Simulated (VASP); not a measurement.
# Cu3Pd under changes of volume

One of the cells (12.753 Å³/atom); the others are scaled copies at fixed shape and fractional positions:

```
CELL_PARAMETERS angstrom
3.72148 0.00000 0.00000
0.00000 3.72148 0.00000
0.00000 0.00000 3.68323
ATOMIC_POSITIONS crystal
Pd 0.00000 0.00000 0.00000
Cu 0.50000 0.50000 0.00000
Cu 0.50000 0.00000 0.50000
Cu 0.00000 0.50000 0.50000
```

- Program: VASP 6.6.1
- Functional: PBEsol
- Potentials or basis: VASP PAW PBE potentials, release 64 (Pd, Cu)
- Cutoff: 520 eV
- k mesh: 7 × 7 × 7
- Occupations: fermi-dirac, width 0.05 eV
- Spin: no spin polarisation

```tsv
volume (Å³/atom)	energy over the lowest point (meV/atom)	pressure (GPa)
11.752	?	?
12.003	2.82	3.7
12.253	0.00	-0.1
12.753	10.43	-6.4
13.003	22.44	-9.0
13.253	38.27	-11.3
```

Task: What does the run at 11.752 Å³/atom give?

Result: Energy over the lowest point 11.94 meV/atom; pressure 8.0 GPa.

Worked out: A Birch-Murnaghan fit of order 3 (a polynomial in V^(-2/3)) to the other rows has its minimum at 12.25 Å³/atom with B0 = V·E''(V) = 175 GPa and B' = 5.2 at fixed shape and positions, which overstates the stiffness. It gives 12.01 meV/atom at 11.752 Å³/atom, against the run's 11.94, and -dE/dV = 8.1 GPa, against 8.0.

Energies are extrapolated to zero smearing.

Caveats: the PAW data sets were made with another functional, which shifts forces and pressure a little.

Timing: 6 timed runs behind this (PBEsol equation of state; inputs of 4 atoms) needed 38 to 48 s of wall time each (median 40 s), on one MPI rank of Intel Xeon Platinum 8488C (Sapphire Rapids). Launch command: `mpirun -np 1 vasp_std > vasp.out`. The hosts were shared with other jobs.
